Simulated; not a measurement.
This script for a convergence test of the k-point mesh of HfN, space group Fm-3m with the program through its Python package holds a mistake.

`kconv.py`
```python
'''k-point test for HfN.'''

import csv

import dft as az
import numpy as np

SCF_TOL = 1e-09
ECUT = 650
XC = 'r2SCAN'
SIGMA = 0.1

vectors = np.array([
    [0.0, 2.256, 2.256],
    [2.256, 0.0, 2.256],
    [2.256, 2.256, 0.0],
])
system = (
    az.Lattice.of(vectors)
    .atom('Hf', [0.0, 0.0, 0.0])
    .atom('N', [0.5, 0.5, 0.5])
)

base = (
    system.calculation()
    .scf(tolerance=SCF_TOL)
    .basis(ECUT)
    .functional(XC)
    .occupations(az.OccupationsMethod.COLD, width=SIGMA)
)

rows = []
for value in [0.9, 0.7, 0.55, 0.45, 0.35]:
    rep = base.kpoints(spacing=value).run(threads=1).report
    rows.append((value, rep['free_energy_ev'] / len(rep['lattice']['sites']), rep.n_iterations, rep['n_kpoints']))

with open('kconv.csv', 'w', newline='') as handle:
    writer = csv.writer(handle)
    writer.writerow(['spacing (1/A)', 'F/atom (eV)', 'iterations', 'k-points'])
    writer.writerows([round(v, 5) if isinstance(v, float) else v for v in row] for row in rows)

# differences from the last row
for row in rows[:-1]:
    shift = 1000 * (row[1] - rows[-1][1])
    print(f'{row[0]}: {shift:+.2f} meV/atom' + ('  (within 1 meV)' if abs(shift) < 1 else ''))
```

```console
$ python kconv.py
Traceback (most recent call last):
  File "kconv.py", line 35, in <module>
    rows.append((value, rep['free_energy_ev'] / len(rep['lattice']['sites']), rep.n_iterations, rep['n_kpoints']))
                                                                              ^^^^^^^^^^^^^^^^
AttributeError: 'dict' object has no attribute 'n_iterations'
$ echo $?
1
```

Find the fault and give the corrected script.

The fault: the report is a dict and is read by key. The correction:

```diff
--- before
+++ after
@@ -34,3 +34,3 @@
     rep = base.kpoints(spacing=value).run(threads=1).report
-    rows.append((value, rep['free_energy_ev'] / len(rep['lattice']['sites']), rep.n_iterations, rep['n_kpoints']))
+    rows.append((value, rep['free_energy_ev'] / len(rep['lattice']['sites']), rep['n_iterations'], rep['n_kpoints']))
```

After the fix:

Running `python kconv.py` prints:
```text
0.9: +93.73 meV/atom
0.7: -4.91 meV/atom
0.55: -16.89 meV/atom
0.45: -30.46 meV/atom
```

It writes `kconv.csv`:
```csv
spacing (1/A),F/atom (eV),iterations,k-points
0.9,-8060.71336,9,4
0.7,-8060.812,8,8
0.55,-8060.82398,9,10
0.45,-8060.83755,9,16
0.35,-8060.80709,9,20
```

Notes:
- Spin is left out of this run.
- Spin-orbit coupling, which matters for elements this heavy, is left out.
- The structure is a deposited one; some such entries were measured under pressure or heat, so a shift against it needn't be the functional's error alone.
- Shifts are counted from the finest mesh, which is itself no proven limit.
- Hardware and time: 11 s on 1 thread of Arm Neoverse V1, with other jobs on the host, peak memory 0.37 GiB.
